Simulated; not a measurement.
How much do the gradients of CaB2H8O8 depend on the method?

Cell: a Materials Project structure (computed, not necessarily an observed phase).

```cif
data_CaB2H8O8
_symmetry_space_group_name_H-M 'P-1'
_symmetry_Int_Tables_number 2
_cell_length_a 5.6398
_cell_length_b 7.6535
_cell_length_c 7.8652
_cell_angle_alpha 64.908
_cell_angle_beta 73.027
_cell_angle_gamma 71.339
loop_
_atom_site_label
_atom_site_type_symbol
_atom_site_symmetry_multiplicity
_atom_site_Wyckoff_symbol
_atom_site_fract_x
_atom_site_fract_y
_atom_site_fract_z
Ca Ca 2 i 0.1500 0.2331 0.8242
B3 B 2 i 0.8211 0.0332 0.7644
B5 B 2 i 0.4093 0.4257 0.2862
H7 H 2 i 0.4515 0.0480 0.2942
H9 H 2 i 0.6247 0.2094 0.9237
H11 H 2 i 0.9200 0.2756 0.5446
H13 H 2 i 0.1263 0.7992 0.7835
H15 H 2 i 0.5882 0.1536 0.4455
H17 H 2 i 0.6674 0.5353 0.0488
H19 H 2 i 0.5488 0.6027 0.4623
H21 H 2 i 0.8588 0.6431 0.7902
O23 O 2 i 0.5843 0.0744 0.6976
O25 O 2 i 0.7634 0.0904 0.9360
O27 O 2 i 0.0054 0.1435 0.6186
O29 O 2 i 0.0593 0.1799 0.1675
O31 O 2 i 0.5564 0.2213 0.3138
O33 O 2 i 0.4170 0.4349 0.8349
O35 O 2 i 0.3083 0.4529 0.4712
O37 O 2 i 0.1981 0.4757 0.1875
```

One atom of each set is listed.

First run. The numbers come from a DFT calculation (PBE, plane waves and PAW, scalar-relativistic, 420 eV cutoff, Γ-centred 4×4×3 k-points, Fermi–Dirac smearing 0.02 eV).

```tsv
site	V_zz (10²¹ V/m²)	η
Ca	0.42	0.61
B3	-0.19	0.70
H7	3.05	0.10
H9	3.40	0.06
H11	4.00	0.07
H21	3.17	0.08
O23	10.29	0.86
O25	10.32	0.76
O27	12.50	0.70
O29	9.97	0.85
O31	10.51	0.78
O33	10.41	0.96
O35	11.54	0.92
O37	10.29	0.75
```

Second run. The same atoms and settings, except that the functional is r2SCAN and the cutoff is 500 eV.

(1) Given the first result, estimate the second.

Answers

(1) 

| site | V_zz | η | change of V_zz |
| --- | --- | --- | --- |
| Ca | 0.45 | 0.76 | +0.03 |
| B3 | -0.19 | 0.85 | 0.00 |
| H7 | 2.95 | 0.11 | -0.10 |
| H9 | 3.30 | 0.06 | -0.10 |
| H11 | 3.91 | 0.07 | -0.09 |
| H21 | 3.07 | 0.09 | -0.10 |
| O23 | 10.61 | 0.85 | +0.32 |
| O25 | 10.64 | 0.75 | +0.32 |
| O27 | 12.84 | 0.70 | +0.34 |
| O29 | 10.29 | 0.84 | +0.32 |
| O31 | 10.87 | 0.77 | +0.36 |
| O33 | 10.76 | 0.93 | +0.35 |
| O35 | 11.95 | 0.91 | +0.41 |
| O37 | 10.59 | 0.75 | +0.30 |

The largest change of V_zz is on O35, from 11.54 to 11.95. In per cent, |V_zz| changes by -3 to -2 on H, +3 to +4 on O (all sites that start above 0.5). Where |V_zz| stays above 0.1, η moves most on B3, from 0.70 to 0.85. The table leaves out 5 of the 19 sites, with |V_zz| up to 3.96; their tensors move by 0.10 at most along any direction. The statements above cover all sites.

For the first run: The largest force is 0.3 eV/Å, so the atoms aren't at the calculated equilibrium and relaxing them would move these values.

Time and hardware: of two timed runs behind this (inputs of 38 atoms), the shorter took 68 s of wall time and the longer 2.3 min, on one thread of Arm Neoverse V2. Launch command: `dft run input.yaml --threads 1 --pin off --max-ram 2560MiB --backend cpu --events-out ev --progress --plain --runs-dir out`. The hosts were shared, so the times are rough. The program was a development build.
